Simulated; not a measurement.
PbO2: the effect of functional

PbO2:

```
CELL_PARAMETERS angstrom
0.00000 2.71989 2.71989
2.71989 0.00000 2.71989
2.71989 2.71989 0.00000
ATOMIC_POSITIONS crystal
Pb 0.00000 0.00000 0.00000
O 0.75000 0.75000 0.75000
O 0.25000 0.25000 0.25000
```

The cell comes from a database or a generator and needn't be the stable form of this composition.

The cell isn't the ideal one: volume scaled by 1.02.

Alike in all runs:

| Property | Result |
| --- | --- |
| Program | unnamed code |
| Task | single point |
| Potentials or basis | all-electron LAPW, scalar-relativistic |
| Basis error allowed | 0.002 eV/atom |
| k mesh | 9 × 9 × 9 |
| Occupations | fermi-dirac, width 0.05 eV |
| Spin | no spin polarisation |

One run gave: pressure -12.2 GPa. Which functional did it use?
A. PBEsol
B. r2SCAN
C. LDA

C.

```tsv
functional	cutoff	pressure (GPa)
LDA	286 eV (chosen from the basis error)	-12.2
PBEsol	287 eV (chosen from the basis error)	-8.0
r2SCAN	287 eV (chosen from the basis error)	-9.1
```

Wall-clock times with 3 atoms in the input: LDA single point, 7 s; PBEsol single point, 7.3 s; r2SCAN single point, 9 s. They ran on 2 threads of Intel Xeon Platinum 8259CL (Skylake/Cascade Lake). The times give a sense of scale, and aren't a controlled comparison. The hosts were shared, and the program was a development build.
